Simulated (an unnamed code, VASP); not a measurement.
# Cross-check of Al32O47 (V_O) between VASP and the unnamed code, part 2 of 2

Wanted: the spread between two codes on one cell, functional and k mesh. The cell is taken from a series of runs on this material, whose earlier steps may have relaxed, scaled, displaced or heated it; both programs get it as it stands.

VASP 6.6.1 and the unnamed code.

So far. Step 3 (VASP: single point, PBEsol, pair 1): The run ends at a pressure of -0.24 GPa, with forces up to 0.012 eV/Å.

## 6. VASP: single point, PBEsol, pair 2

Level of this step: PBEsol, spin-polarised from a ferromagnetic start; plane waves and PAW (Al, O) (VASP).

The same cell, functional and mesh now go to VASP, with its own data sets.

The input, INCAR:

```
SYSTEM = Al32O47
PREC = Accurate
ENCUT = 520
EDIFF = 1E-06
NELM = 200
ISMEAR = 0
SIGMA = 0.01
LREAL = Auto
ALGO = Normal
GGA = PS
NELECT = 377
NBANDS = 248
ISPIN = 2
MAGMOM = 0 0.02 0 0 -0 0 0 0 0 0 0 0 0 0 0 0 0.02 0 0 -0 0 0 0.01 0.01 0 -0 -0 -0 0 0 -0 0 0 0 -0 0 0 0 0 0.02 0 0.02 0 0.01 -0 0.01 0 0 0 0 0 0 0 0 0 0 0.01 0.01 0.02 0 0.01 0 0 0.01 0.02 0 0 0.02 0 0 0 0 0 0 0 0 0 0 0.02
LORBIT = 11
LWAVE = .FALSE.
LCHARG = .FALSE.
ISIF = 2
ISYM = 0
NUPDOWN = 1
LASPH = .TRUE.
GGA_COMPAT = .FALSE.
NCORE = 2
```

The input, POSCAR:

```
Al32O47
1.0
    4.7733053288      2.7558691165      8.6752450671
   -4.7733053288      2.7558691165      8.6752450671
    0.0000000000     -5.5117382330      8.6752450671
Al O
32 47
Direct
    0.3223650000      0.3230850000      0.3230200000
    0.4140900000      0.4337900000      0.4228150000
    0.0733750000      0.0747000000      0.0736200000
    0.1793050000      0.1751600000      0.1741800000
    0.3236250000      0.3253950000      0.8220050000
    0.4256150000      0.4255400000      0.9267350000
    0.0740600000      0.0731450000      0.5745200000
    0.1747200000      0.1760200000      0.6773950000
    0.3227900000      0.8246300000      0.3250050000
    0.4253750000      0.9253200000      0.4272650000
    0.0745900000      0.5743600000      0.0730900000
    0.1741900000      0.6774500000      0.1761800000
    0.3232000000      0.8223400000      0.8250150000
    0.4244300000      0.9251850000      0.9280900000
    0.0694750000      0.5763600000      0.5753800000
    0.1754050000      0.6769200000      0.6758400000
    0.8346900000      0.3277250000      0.3167500000
    0.9264150000      0.4275200000      0.4274550000
    0.5732000000      0.0733100000      0.0773150000
    0.6757000000      0.1767700000      0.1766950000
    0.8234050000      0.3232750000      0.8252200000
    0.9259900000      0.4255350000      0.9259100000
    0.5696850000      0.0640450000      0.5803950000
    0.6790950000      0.1701450000      0.6864950000
    0.8231650000      0.8238050000      0.3250000000
    0.9251550000      0.9285350000      0.4251450000
    0.5738850000      0.5743950000      0.0733950000
    0.6748950000      0.6771450000      0.1761450000
    0.8243500000      0.8224500000      0.8253550000
    0.9255800000      0.9255250000      0.9282000000
    0.5730800000      0.5738450000      0.5737700000
    0.6755800000      0.6732250000      0.6772300000
    0.2215550000      0.0284400000      0.3751700000
    0.4714100000      0.1248500000      0.2791200000
    0.0307800000      0.3743650000      0.2219900000
    0.3770450000      0.2216250000      0.0257600000
    0.1243900000      0.2772300000      0.4733100000
    0.2776650000      0.4721050000      0.1250950000
    0.2227350000      0.0281800000      0.8749600000
    0.4753250000      0.1281550000      0.7705800000
    0.0272250000      0.3753700000      0.7221000000
    0.3768400000      0.2228300000      0.5277600000
    0.1254400000      0.2782300000      0.9715250000
    0.2777450000      0.4727400000      0.6235950000
    0.2180000000      0.5285500000      0.3761750000
    0.4711400000      0.6247950000      0.2786500000
    0.0259300000      0.8764550000      0.2229900000
    0.3737500000      0.7216900000      0.0295800000
    0.1233400000      0.7790150000      0.4723100000
    0.2776150000      0.9728900000      0.1250250000
    0.2228500000      0.5275500000      0.8740850000
    0.4716700000      0.6235050000      0.7781350000
    0.0260450000      0.8755800000      0.7223600000
    0.3742150000      0.7221850000      0.5282800000
    0.1243900000      0.7777950000      0.9727450000
    0.2777600000      0.9722450000      0.6257400000
    0.7191000000      0.0328500000      0.3770850000
    0.9710350000      0.1269450000      0.2778000000
    0.5273800000      0.3752750000      0.2248600000
    0.8745650000      0.2222600000      0.0283550000
    0.7776400000      0.4718900000      0.1257450000
    0.7221150000      0.0247250000      0.8798850000
    0.9710200000      0.1248000000      0.7782950000
    0.5296800000      0.3734550000      0.7176900000
    0.8719400000      0.2227800000      0.5277100000
    0.6242200000      0.2778950000      0.9728900000
    0.7773700000      0.4714200000      0.6256900000
    0.7214000000      0.5256800000      0.3752650000
    0.9711150000      0.6254450000      0.2784350000
    0.5272150000      0.8747050000      0.2232300000
    0.8750300000      0.7209600000      0.0288500000
    0.6245600000      0.7776500000      0.4726450000
    0.7771100000      0.9724050000      0.1270350000
    0.7215650000      0.5273100000      0.8758350000
    0.9711650000      0.6255150000      0.7776500000
    0.5266650000      0.8706550000      0.7258150000
    0.8717350000      0.7247800000      0.5289150000
    0.6243900000      0.7786200000      0.9719200000
    0.7734550000      0.9799600000      0.6223850000
```

The input, KPOINTS:

```
Points of the shifted mesh
1
Reciprocal
 0.2500000000  0.2500000000  0.2500000000 1
```

Potentials, in the order of the species: Al and O (PBE family, release 64).

Command:

```console
$ mpirun -np 8 vasp_std
```

Numbers of over 12 decimals in the logs are rounded to 6 here.

The program printed:

```text
[banner, memory and clock lines left out]
running    8 mpi-ranks, on    1 nodes
[...]
[... a notice as in an earlier step ...]

 LDA part: xc-table for (Slater+PW92), standard interpolation
 POSCAR, INCAR and KPOINTS ok, starting setup
[...]
entering main loop
       N       E                     dE             d eps       ncg     rms          rms(c)
DAV:   1     0.194031446885E+04    0.19403E+04   -0.19850E+05  1008   0.145E+03
DAV:   2    -0.542005490005E+03   -0.24823E+04   -0.24194E+04  1168   0.316E+02
DAV:   3    -0.681190301786E+03   -0.13918E+03   -0.13852E+03  1216   0.778E+01
DAV:   4    -0.682731632652E+03   -0.15413E+01   -0.15378E+01  1200   0.891E+00
DAV:   5    -0.682755785199E+03   -0.24153E-01   -0.24134E-01  1192   0.106E+00BRMIX: very serious problems
 the old and the new charge density differ
 old charge density:   378.00000 new  377.00001
    0.462E+01
DAV:   6    -0.626513417818E+03    0.56242E+02   -0.22950E+02  1152   0.292E+01    0.169E+01
DAV:   7    -0.626092814517E+03    0.42060E+00   -0.51720E+00  1136   0.448E+00    0.916E+00
DAV:   8    -0.625804778748E+03    0.28804E+00   -0.45934E-01  1176   0.207E+00    0.239E+00
DAV:   9    -0.625800043848E+03    0.47349E-02   -0.11281E-01  1176   0.754E-01    0.101E+00
[...]
DAV:  14    -0.625804263059E+03   -0.15174E-07   -0.13793E-05  1160   0.114E-02    0.105E-02
DAV:  15    -0.625804263409E+03   -0.34942E-06   -0.11423E-05  1168   0.805E-03    0.504E-03
DAV:  16    -0.625804263212E+03    0.19656E-06   -0.83422E-07   720   0.295E-03
   1 F= -.62580426E+03 E0= -.62580426E+03  d E =-.350083E-12  mag=     1.0001
```

Parts of OUTCAR (step 6):

```text
  FREE ENERGIE OF THE ION-ELECTRON SYSTEM (eV)
  ---------------------------------------------------
  free  energy   TOTEN  =      -625.8042632123 eV

  energy  without entropy=     -625.8042632123  energy(sigma->0) =     -625.80426321

 magnetization (x)
# of ion       s       p       d       tot
------------------------------------------
    1        0.000   0.000   0.000   0.000
    2        0.015   0.023   0.000   0.038
    3        0.000   0.000   0.000   0.000
    4        0.000   0.000   0.000   0.000
    5       -0.000  -0.000   0.000  -0.000
    6        0.001   0.001   0.000   0.001
    7        0.001   0.001   0.000   0.002
    8        0.001   0.001   0.000   0.002
    9        0.001   0.000   0.000   0.001
   10        0.000  -0.000   0.000   0.000
   11        0.000   0.000   0.000   0.000
   12        0.000   0.000   0.000   0.000
   13        0.000   0.000   0.000   0.000
[...]
--------------------------------------------------
tot          0.077   0.236   0.000   0.313
```

The run ends at a pressure of -2.35 GPa, with forces up to 0.013 eV/Å.

## 7. Comparison

What differs besides the data sets and the points named for the pairs above, as far as they apply: VASP starts from the moments at which the unnamed code ended; the cutoff is 750 eV in the unnamed code and 520 eV in VASP (PREC = Accurate, projectors in real space). Total energies have different zeros and are not compared.

Both answers:

```
                             quantity  unnamed  VASP  difference
total moment, fixed by the input (μB)    1.00  1.00        0.00
```

The largest component of a force difference here is 12 meV/Å. The cell carries a charge of +1 e against a uniform background, so its pressure also hangs on how the neutralising background is counted, and in a defect's cell a gap may be the spacing between its levels.

## 8. Results

| Item | Value |
| --- | --- |
| difference in gap on the k mesh (single point, PBEsol, pair 1) | -0.017 eV |
| difference in total moment, fixed by the input (single point, PBEsol, pair 2) | -1.0e-4 μB |

The difference in gap on the k mesh is -0.017 eV (single point, PBEsol, pair 1), within the 0.08 eV picked in this series as the mark of a large difference. Such differences can come from data sets, numerical settings and the points named under the comparisons, not from the functional's error against experiment.

[Lines on the potential files, build, host, timing and source positions are cut from VASP's logs without a mark.]

[Logs are printed without paths, hosts, clocks, repeated set-up lines and the standing remarks that a program may print on its own settings, such as how far it seeks lower states.]

[Hosts, paths, dates, database ids (printed as entryN), source tags and the programs' standing remarks are cut or masked in the printed files.]

[VASP runs that did not converge can be left out without a line of their own.]
